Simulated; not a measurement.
**NaAu2, a database entry at a rescaled volume**

```yaml
crystal:
  lattice:
    - [0.00000, 3.92667, 3.92667]
    - [3.92667, 0.00000, 3.92667]
    - [3.92667, 3.92667, 0.00000]
  atoms:
    - { symbol: Na, position: [0.00000, 0.00000, 0.00000] }
    - { symbol: Na, position: [0.25000, 0.25000, 0.25000] }
    - { symbol: Au, position: [0.62500, 0.62500, 0.62500] }
    - { symbol: Au, position: [0.12500, 0.62500, 0.62500] }
    - { symbol: Au, position: [0.62500, 0.62500, 0.12500] }
    - { symbol: Au, position: [0.62500, 0.12500, 0.62500] }
```

Single point with PBE, no spin polarisation. Cutoff 420 eV, PAW datasets, 8×8×8 Γ-centred k mesh, fermi-dirac filling (width 0.1 eV).

(1) Is the cell too large or too small?

(2) What happens at the Fermi level?

(3) Which element gives electrons and which takes them?

(4) What is the formation energy?

(5) Are the atoms at rest?

(6) Describe some of the short contacts.

Origin: a database entry at a rescaled volume.

Results:

(1) The pressure is 2.6 GPa (compression positive), so with the atoms held at these fractions the cell would first expand.

(2) It is a metal, with about 1.5 states/eV a cell as the mean within 0.25 eV of the Fermi level, mostly Au s (32 %), Na s (26 %) and Au d (22 %).

(3) Bader charges in e: Na +0.80, Au -0.40. In the mean Na gives up most and Au takes most.

(4) -0.37 eV an atom against the elements' usual phases (free molecules for gases, crystals otherwise, with no correction for O₂ or N₂), so it is bound against them; other compounds may still compete. Relaxing would lower it.

(5) The forces vanish by the symmetry of the sites.

(6) Au–Au at 2.78 Å: least valence density 0.36 e/Å³ and ELF 0.26 there. Na–Au at 3.26 Å: least valence density 0.06 e/Å³ and ELF 0.04 there. Na–Na at 3.40 Å: least valence density 0.02 e/Å³ and ELF 0.05 there, so no covalent bond. Both are smooth PAW fields, read partly inside the augmentation spheres.

The run behind this (6 atoms in its input) needed 36 s of wall time on one thread (processor not recorded). The program was a development build.
